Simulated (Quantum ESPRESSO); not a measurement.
Here is a Quantum ESPRESSO 7.5 calculation.

The input pw.in:

```
&CONTROL
  calculation = 'scf'
  prefix = 'pwscf'
  outdir = './tmp'
  pseudo_dir = './pseudo'
  tprnfor = .true.
  tstress = .true.
  disk_io = 'nowf'
/
&SYSTEM
  ibrav = 0
  nat = 4
  ntyp = 3
  ecutwfc = 60
  ecutrho = 480
  nbnd = 19
  occupations = 'smearing'
  smearing = 'fd'
  degauss = 0.00367493
/
&ELECTRONS
  conv_thr = 8d-10
  electron_maxstep = 120
  mixing_beta = 0.5
/
ATOMIC_SPECIES
Na    22.9898 na_pbe_v1.5.uspp.F.UPF
F     18.9984 f_pbe_v1.4.uspp.F.UPF
H      1.0080 H.pbe-rrkjus_psl.1.0.0.UPF
CELL_PARAMETERS angstrom
   1.7370000000    1.0028574176    4.5833333333
  -1.7370000000    1.0028574176    4.5833333333
   0.0000000000   -2.0057148352    4.5833333333
ATOMIC_POSITIONS crystal
Na    -0.0209430000    0.0186570000    0.0029420000
F      0.5864730000    0.5732720000    0.5882470000
F      0.4079540000    0.4264900000    0.4228120000
H      0.4984480000    0.5000430000    0.5056540000
K_POINTS automatic
9 9 9 0 0 0
```

Potentials or basis: SSSP 1.3 efficiency PBE.

The run is started by

```console
$ OMP_NUM_THREADS=1 pw.x -in pw.in > pw.out
```

(1) Predict the pressure.

(2) What does it give for the band gap on the k mesh?

(3) What does it give for the largest force?

Results:

(1) 2.9 GPa.

(2) 6.95 eV, indirect (least direct gap 7.09 eV).

(3) 0.605 eV/Å.

Caveat: an odd mesh through Γ misses points on the zone boundary, where band edges often lie.

Time and hardware: the PBE single point behind this (4 atoms in its input) needed 7.4 min of wall time on one thread of Arm Neoverse V1. The host was shared with other jobs, which can slow a run.
